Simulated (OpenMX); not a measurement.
# Al (Fm-3m) in OpenMX: further runs, part 2 of 2

OpenMX 3.8.5. The steps go on from the part before.

### 3 Single point, PBE, 16.60 Å³/atom

Al.dat reads:

```
System.CurrrentDirectory             ./
System.Name                          Al
DATA.PATH                            ./DFT_DATA13
level.of.stdout                      1
level.of.fileout                     0
Species.Number                       1
<Definition.of.Atomic.Species
  Al  Al7.0-s3p2d2           Al_PBE13
Definition.of.Atomic.Species>

Atoms.Number                         1
Atoms.SpeciesAndCoordinates.Unit     FRAC
<Atoms.SpeciesAndCoordinates
    1  Al    0.0000000000    0.0000000000    0.0000000000   1.500  1.500
Atoms.SpeciesAndCoordinates>

Atoms.UnitVectors.Unit               Ang
<Atoms.UnitVectors
     0.0000000000    2.0248050000    2.0248050000
     2.0248050000    0.0000000000    2.0248050000
     2.0248050000    2.0248050000    0.0000000000
Atoms.UnitVectors>

scf.XcType                           GGA-PBE
scf.SpinPolarization                 off
scf.ElectronicTemperature            580.226
scf.energycutoff                     300.0
scf.maxIter                          100
scf.EigenvalueSolver                 band
scf.Kgrid                            11 11 11
scf.Mixing.Type                      rmm-diisk
scf.Init.Mixing.Weight               0.05
scf.Min.Mixing.Weight                0.001
scf.Max.Mixing.Weight                0.3
scf.Mixing.History                   25
scf.Mixing.StartPulay                8
scf.criterion                        1.0e-8
MD.Type                              nomd
```

Potentials or basis: OpenMX 2013 PBE set, Al7.0-s3p2d2, fixed grid of 24 × 24 × 24 points.

Started as:

```sh
$ openmx Al.dat -nt 1 > Al.std
```

Al.out:

```text
Required cutoff energy (Ryd) for 3D-grids = 300.0000
      Used cutoff energy (Ryd) for 3D-grids = 291.2188, 291.2188, 291.2188
  Num. of grids of a-, b-, and c-axes = 24, 24, 24

  Num.Grid1.    24
  Num.Grid2.    24
  Num.Grid3.    24

  Cell_Volume =    112.040778228472 (Bohr^3)
  GridVol     =      0.008104801666 (Bohr^3)
  Cell vectors (bohr) of the grid cell (gtv)
    gtv_a =  0.000000000000,  0.159430276263,  0.159430276263
    gtv_b =  0.159430276263,  0.000000000000,  0.159430276263
    gtv_c =  0.159430276263,  0.159430276263,  0.000000000000
    |gtv_a| =  0.225468458944
    |gtv_b| =  0.225468458944
    |gtv_c| =  0.225468458944

***********************************************************

***********************************************************
                  SCF history at MD= 1
***********************************************************

   SCF=   1  NormRD=  1.000000000000  Uele= -1.014781347997
   SCF=   2  NormRD=  0.168637244804  Uele= -1.014988760808
   SCF=   3  NormRD=  0.159947642097  Uele= -1.015173806425
   SCF=   4  NormRD=  0.111847428450  Uele= -1.016109755961
   SCF=   5  NormRD=  0.078163771491  Uele= -1.016678278736
   SCF=   6  NormRD=  0.054605838227  Uele= -1.017035267176
   SCF=   7  NormRD=  0.038141751736  Uele= -1.017265266851
   SCF=   8  NormRD=  0.026640146407  Uele= -1.017416383082
   SCF=   9  NormRD=  0.000411782990  Uele= -1.017735104039
   SCF=  10  NormRD=  0.000009028649  Uele= -1.017731940239
   SCF=  11  NormRD=  0.000000549428  Uele= -1.017732156184
   SCF=  12  NormRD=  0.000000109374  Uele= -1.017732147379

***********************************************************
        Total energy (Hartree) at MD = 1
***********************************************************

  Uele.         -1.017732147379

  Ukin.          0.838576867987
  UH0.         -42.963498973049
  UH1.           0.002132704837
  Una.          -1.184718694425
  Unl.           0.410044854910
  Uxc0.         -0.552709161957
  Uxc1.         -0.552709161957
  Ucore.        41.661725101799
  Uhub.          0.000000000000
  Ucs.           0.000000000000
  Uzs.           0.000000000000
  Uzo.           0.000000000000
  Uef.           0.000000000000
  UvdW           0.000000000000
  Utot.         -2.341156461855

  Note:
[... 19 lines left out ...]
  (see also PRB 72, 045121(2005) for the energy contributions)

  Chemical potential (Hartree)      -0.175830254102

***********************************************************
           Eigenvalues (Hartree) of SCF KS-eq.
***********************************************************

   Chemical Potential (Hatree) =  -0.17583025410233
   Number of States            =   3.00000000000001
   Eigenvalues
              Up-spin           Down-spin

   kloop=0
   k1=  -0.45454 k2=  -0.45455 k3=  -0.45454

    1   -0.38336879911069  -0.38336879911069
    2   -0.29620601874011  -0.29620601874011
    3    0.23846154837152   0.23846154837152
    4    0.23846512754690   0.23846512754690
    5    0.26659520006283   0.26659520006283
    6    0.26659909704096   0.26659909704096
    7    0.37827774645052   0.37827774645052
    8    0.72304753356648   0.72304753356648
    9    0.72304925247063   0.72304925247063
   [... 10 higher levels ...]

   kloop=1
   k1=  -0.45454 k2=  -0.45455 k3=  -0.36363

    1   -0.40193741486311  -0.40193741486311
    2   -0.25710755459505  -0.25710755459505
    3    0.17031434751943   0.17031434751943
    4    0.17177648029490   0.17177648029490
    5    0.23868781150020   0.23868781150020
    6    0.35364298918808   0.35364298918808
    7    0.43816742054914   0.43816742054914
    8    0.62635717895856   0.62635717895856
    9    0.73989013459398   0.73989013459398
   [... 10 higher levels ...]

   [... 663 further k-points ...]

   kloop=665
   k1=   0.00000 k2=  -0.00000 k3=   0.00000

    1   -0.58574021516938  -0.58574021516938
    2    0.28596971915469   0.28596971915469
    3    0.28598570319552   0.28598570319552
    4    0.28598570588336   0.28598570588336
    5    0.35814285811944   0.35814285811944
    6    0.35833976957345   0.35833976957345
    7    0.35833977232268   0.35833977232268
    8    0.53506942234432   0.53506942234432
    9    0.53506943497909   0.53506943497909
   [... 10 higher levels ...]

***********************************************************
                   Mulliken populations
***********************************************************

  Total spin moment (muB)   0.000000000

                    Up spin      Down spin     Sum           Diff
      1   Al      1.500000000  1.500000000   3.000000000   0.000000000

 Sum of MulP: up   =     1.50000 down          =     1.50000
              total=     3.00000 ideal(neutral)=     3.00000

  Decomposed Mulliken populations

    1   Al          Up spin      Down spin     Sum           Diff
            multiple
  s           0    0.554922034  0.554922034   1.109844068   0.000000000
   sum over m      0.554922034  0.554922034   1.109844068   0.000000000
  s           1    0.001086583  0.001086583   0.002173166   0.000000000
   sum over m      0.001086583  0.001086583   0.002173166   0.000000000
  s           2    0.000667466  0.000667466   0.001334932   0.000000000
   sum over m      0.000667466  0.000667466   0.001334932   0.000000000
   sum over m+mul  0.556676083  0.556676083   1.113352166   0.000000000
  px          0    0.246301487  0.246301487   0.492602974   0.000000000
  py          0    0.246300947  0.246300947   0.492601894   0.000000000
  pz          0    0.246300717  0.246300717   0.492601435   0.000000000
   sum over m      0.738903151  0.738903151   1.477806303   0.000000000
  px          1   -0.008429485 -0.008429485  -0.016858970   0.000000000
  py          1   -0.008429436 -0.008429436  -0.016858873   0.000000000
  pz          1   -0.008429422 -0.008429422  -0.016858844   0.000000000
   sum over m     -0.025288343 -0.025288343  -0.050576687   0.000000000
   sum over m+mul  0.713614808  0.713614808   1.427229616   0.000000000
  d3z^2-r^2   0    0.035069002  0.035069002   0.070138003   0.000000000
  dx^2-y^2    0    0.035069269  0.035069269   0.070138538   0.000000000
  dxy         0    0.051811382  0.051811382   0.103622763   0.000000000
  dxz         0    0.051811476  0.051811476   0.103622952   0.000000000
  dyz         0    0.051811664  0.051811664   0.103623327   0.000000000
   sum over m      0.225572792  0.225572792   0.451145585   0.000000000
  d3z^2-r^2   1    0.000631451  0.000631451   0.001262902   0.000000000
  dx^2-y^2    1    0.000631577  0.000631577   0.001263153   0.000000000
  dxy         1    0.000957710  0.000957710   0.001915419   0.000000000
  dxz         1    0.000957772  0.000957772   0.001915544   0.000000000
  dyz         1    0.000957808  0.000957808   0.001915615   0.000000000
   sum over m      0.004136317  0.004136317   0.008272633   0.000000000
   sum over m+mul  0.229709109  0.229709109   0.459418218   0.000000000

***********************************************************
       xyz-coordinates (Ang) and forces (Hartree/Bohr)
***********************************************************

<coordinates.forces
  1
    1    Al     0.00000   0.00000   0.00000   0.000000000000  0.000000000000  0.000000000000
coordinates.forces>

***********************************************************
       Fractional coordinates of the final structure
***********************************************************

     1     Al     0.00000000000000   0.00000000000000   0.00000000000000
```

What came out:

* Free energy: -63.7101 eV
* Band gap on the k mesh: none (metal or under the smearing width)

Caveat: the basis of atomic orbitals isn't converged, which shifts pressures, moduli and gaps.

### 4 Single point, PBE, 16.27 Å³/atom (volume scaled by 0.98)

Al.dat: that of step 3 with these lines changed.

```diff
@@ -18,5 +18,5 @@
 <Atoms.UnitVectors
-     0.0000000000    2.0248050000    2.0248050000
-     2.0248050000    0.0000000000    2.0248050000
-     2.0248050000    2.0248050000    0.0000000000
+     0.0000000000    2.0112152952    2.0112152952
+     2.0112152952    0.0000000000    2.0112152952
+     2.0112152952    2.0112152952    0.0000000000
 Atoms.UnitVectors>
@@ -26,3 +26,2 @@
 scf.ElectronicTemperature            580.226
-scf.energycutoff                     300.0
 scf.maxIter                          100
@@ -38 +37,3 @@
 MD.Type                              nomd
+scf.Ngrid                            24 24 24
+scf.energycutoff                     300.0
```

Started as:

```sh
$ openmx Al.dat -nt 1 > Al.std
```

The run converged. Its results:

```yaml
Free_energy: -63.7115 eV
Band_gap_on_the_k_mesh: none (metal or under the smearing width)
```

Caveat: the basis of atomic orbitals isn't converged, which shifts pressures, moduli and gaps.

### 5 Single point, PBE, 16.93 Å³/atom (volume scaled by 1.02)

Al.dat: that of step 4 with these lines changed.

```diff
@@ -18,5 +18,5 @@
 <Atoms.UnitVectors
-     0.0000000000    2.0112152952    2.0112152952
-     2.0112152952    0.0000000000    2.0112152952
-     2.0112152952    2.0112152952    0.0000000000
+     0.0000000000    2.0382146954    2.0382146954
+     2.0382146954    0.0000000000    2.0382146954
+     2.0382146954    2.0382146954    0.0000000000
 Atoms.UnitVectors>
```

Started as:

```sh
$ openmx Al.dat -nt 1 > Al.std
```

Results (log left out):

| Item | Value |
| --- | --- |
| Free energy | -63.7055 eV |
| Band gap on the k mesh | none (metal or under the smearing width) |

Caveat: the basis of atomic orbitals isn't converged, which shifts pressures, moduli and gaps.

### 6 Single point, PBE, 15.94 Å³/atom (volume scaled by 0.96)

Al.dat: that of step 5 with these lines changed.

```diff
@@ -18,5 +18,5 @@
 <Atoms.UnitVectors
-     0.0000000000    2.0382146954    2.0382146954
-     2.0382146954    0.0000000000    2.0382146954
-     2.0382146954    2.0382146954    0.0000000000
+     0.0000000000    1.9974394157    1.9974394157
+     1.9974394157    0.0000000000    1.9974394157
+     1.9974394157    1.9974394157    0.0000000000
 Atoms.UnitVectors>
```

Potentials or basis: OpenMX 2013 PBE set, Al7.0-s3p2d2, fixed grid of 24 × 24 × 24 points.

Started as:

```sh
$ openmx Al.dat -nt 1 > Al.std
```

The run converged. Its results:

* Free energy: -63.7093 eV
* Band gap on the k mesh: none (metal or under the smearing width)

Caveat: the basis of atomic orbitals isn't converged, which shifts pressures, moduli and gaps.

### 7 Single point, PBE, 17.27 Å³/atom (volume scaled by 1.04)

Al.dat: that of step 6 with these lines changed.

```diff
@@ -18,5 +18,5 @@
 <Atoms.UnitVectors
-     0.0000000000    1.9974394157    1.9974394157
-     1.9974394157    0.0000000000    1.9974394157
-     1.9974394157    1.9974394157    0.0000000000
+     0.0000000000    2.0514502267    2.0514502267
+     2.0514502267    0.0000000000    2.0514502267
+     2.0514502267    2.0514502267    0.0000000000
 Atoms.UnitVectors>
```

Started as:

```sh
$ openmx Al.dat -nt 1 > Al.std
```

It converged, with:

| Quantity | Value |
| --- | --- |
| Free energy | -63.6982 eV |
| Band gap on the k mesh | none (metal or under the smearing width) |

Caveat: the basis of atomic orbitals isn't converged, which shifts pressures, moduli and gaps.

### 8 Single point, PBE, 15.61 Å³/atom (volume scaled by 0.94)

Al.dat: that of step 7 with these lines changed.

```diff
@@ -18,5 +18,5 @@
 <Atoms.UnitVectors
-     0.0000000000    2.0514502267    2.0514502267
-     2.0514502267    0.0000000000    2.0514502267
-     2.0514502267    2.0514502267    0.0000000000
+     0.0000000000    1.9834708509    1.9834708509
+     1.9834708509    0.0000000000    1.9834708509
+     1.9834708509    1.9834708509    0.0000000000
 Atoms.UnitVectors>
```

Started as:

```sh
$ openmx Al.dat -nt 1 > Al.std
```

It converged, with:

```
Free energy            : -63.7032 eV
Band gap on the k mesh : none (metal or under the smearing width)
```

Caveat: the basis of atomic orbitals isn't converged, which shifts pressures, moduli and gaps.

### 9 Single point, PBE, 17.60 Å³/atom (volume scaled by 1.06)

Al.dat: that of step 8 with these lines changed.

```diff
@@ -18,5 +18,5 @@
 <Atoms.UnitVectors
-     0.0000000000    1.9834708509    1.9834708509
-     1.9834708509    0.0000000000    1.9834708509
-     1.9834708509    1.9834708509    0.0000000000
+     0.0000000000    2.0645171409    2.0645171409
+     2.0645171409    0.0000000000    2.0645171409
+     2.0645171409    2.0645171409    0.0000000000
 Atoms.UnitVectors>
```

Potentials or basis: OpenMX 2013 PBE set, Al7.0-s3p2d2, fixed grid of 24 × 24 × 24 points.

Started as:

```sh
$ openmx Al.dat -nt 1 > Al.std
```

It converged, with:

* Free energy: -63.6885 eV
* Band gap on the k mesh: none (metal or under the smearing width)

Caveat: the basis of atomic orbitals isn't converged, which shifts pressures, moduli and gaps.

### 10 Equation of state, PBE

Potentials or basis: OpenMX 2013 PBE set, Al7.0-s3p2d2, fixed grid of 24 × 24 × 24 points.

This step only gathers the single runs of the series.

What came out:

* Equilibrium volume: 16.30 Å³/atom
* Bulk modulus: 83 GPa
* Pressure derivative of the bulk modulus: 4.9

Energy against volume, from the lowest point:
| volume (Å³/atom) | energy (meV/atom) |
| --- | --- |
| 15.607 | 8.24 |
| 15.939 | 2.15 |
| 16.271 | 0.00 |
| 16.603 | 1.42 |
| 16.935 | 5.95 |
| 17.267 | 13.25 |
| 17.599 | 23.02 |

Caveat: volumes in these bases differ from converged ones by about 1 %, for some elements by several; the basis of atomic orbitals isn't converged, which shifts pressures, moduli and gaps.

### 11 How close it comes

Step 10. Measured bulk modulus of Al: 76.9 GPa (quoted in “The interpretation of polycrystalline coherent inelastic neutron scattering from aluminium”, 2013, pmc:3831299). This calculation gives 83 GPa (+7.5 %). The fit is for a static lattice scaled at fixed shape and fixed fractional positions.
